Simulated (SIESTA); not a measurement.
Wanted: the native input for a SIESTA 5.4.2 run.

```
Task                : band structure
Functional          : vdW-DF2
Potentials or basis : PseudoDojo 0.4 standard (PBE files)
Basis               : SZ (energy shift 0.003 Ry)
Grid cutoff         : 800 Ry
Energy shift        : 0.003 Ry
k mesh              : 8 × 8 × 1
Occupations         : fermi-dirac, width 0.05 eV
Spin                : no spin polarisation
dipole correction   : yes
```

Slab: HfTe2, a slab with vacuum.

```xyz
6
Lattice="3.9924 0.0000 0.0000 -1.9962 3.4575 0.0000 0.0000 0.0000 25.5106" Properties=species:S:1:pos:R:3 pbc="T T T"
Te    1.9962    1.1525    7.5000
Hf    0.0000    0.0000    9.2391
Te    0.0000    2.3050   10.9782
Te    1.9962    1.1525   14.5324
Hf    0.0000    0.0000   16.2715
Te    0.0000    2.3050   18.0106
```

One way to write it, as run:

HfTe2.fdf

```
SystemName                      HfTe2
SystemLabel                     HfTe2
NumberOfSpecies                 2
NumberOfAtoms                   6
%block ChemicalSpeciesLabel
  1  52 Te
  2  72 Hf
%endblock ChemicalSpeciesLabel

LatticeConstant                 1.0 Ang
%block LatticeVectors
     3.9924001523     0.0000000000     0.0000000000
    -1.9962000761     3.4575199540     0.0000000000
     0.0000000000     0.0000000000    25.5105784484
%endblock LatticeVectors
AtomicCoordinatesFormat         Fractional
%block AtomicCoordinatesAndAtomicSpecies
     0.6666666700     0.3333333400     0.2939956856  1  Te
     0.0000000000     0.0000000000     0.3621677136  2  Hf
     0.3333333300     0.6666666600     0.4303397416  1  Te
     0.6666666700     0.3333333400     0.5696602584  1  Te
     0.0000000000     0.0000000000     0.6378322864  2  Hf
     0.3333333300     0.6666666600     0.7060043144  1  Te
%endblock AtomicCoordinatesAndAtomicSpecies

%block kgrid.MonkhorstPack
    8   0   0  0.0
    0   8   0  0.0
    0   0   1  0.0
%endblock kgrid.MonkhorstPack
XC.Functional                   VDW
XC.Authors                      LMKLL
PAO.BasisSize                   SZ
PAO.EnergyShift                 0.003 Ry
Mesh.Cutoff                     800 Ry
OccupationFunction              FD
ElectronicTemperature           0.05 eV
Slab.DipoleCorrection           vacuum
MaxSCFIterations                120
SCF.MustConverge                false
SCF.Mixer.Method                Pulay
SCF.Mixer.Weight                0.25
SCF.Mixer.History               8
SCF.DM.Tolerance                5.0e-05
SCF.H.Tolerance                 1.0e-03 eV
WriteForces                     true
Charge.Mulliken                 end
BandLinesScale                  ReciprocalLatticeVectors
%block BandLines
    1    0.000000   0.000000   0.000000  \Gamma
   14    0.500000   0.000000   0.000000  M
    8    0.333333   0.333333   0.000000  K
   16    0.000000   0.000000   0.000000  \Gamma
    2    0.000000   0.000000   0.500000  A
   14    0.500000   0.000000   0.500000  L
    8    0.333333   0.333333   0.500000  H
   16    0.000000   0.000000   0.500000  A
    1    0.500000   0.000000   0.500000  L
    2    0.500000   0.000000   0.000000  M
    1    0.333333   0.333333   0.000000  K
    2    0.333333   0.333333   0.500000  H
%endblock BandLines
```

Potentials or basis: PseudoDojo 0.4 standard (PBE files), SZ (energy shift 0.003 Ry).

Run with:

```sh
$ siesta HfTe2.fdf > HfTe2.out 2>&1
```

Results of the run:

The largest force is 0.980 eV/Å and the band gap on the k mesh is none (metal or under the smearing width).

Caveat: the basis has no polarisation orbitals; the potentials were made for another functional, which shifts forces and pressure; spin-orbit coupling is left out, which moves the levels of the heavy elements; the basis of atomic orbitals isn't converged, which shifts pressures, moduli and gaps.

Wall time 3.8 min on 1 thread of Arm Neoverse V1, with other jobs on the host, peak memory 0.91 GiB.
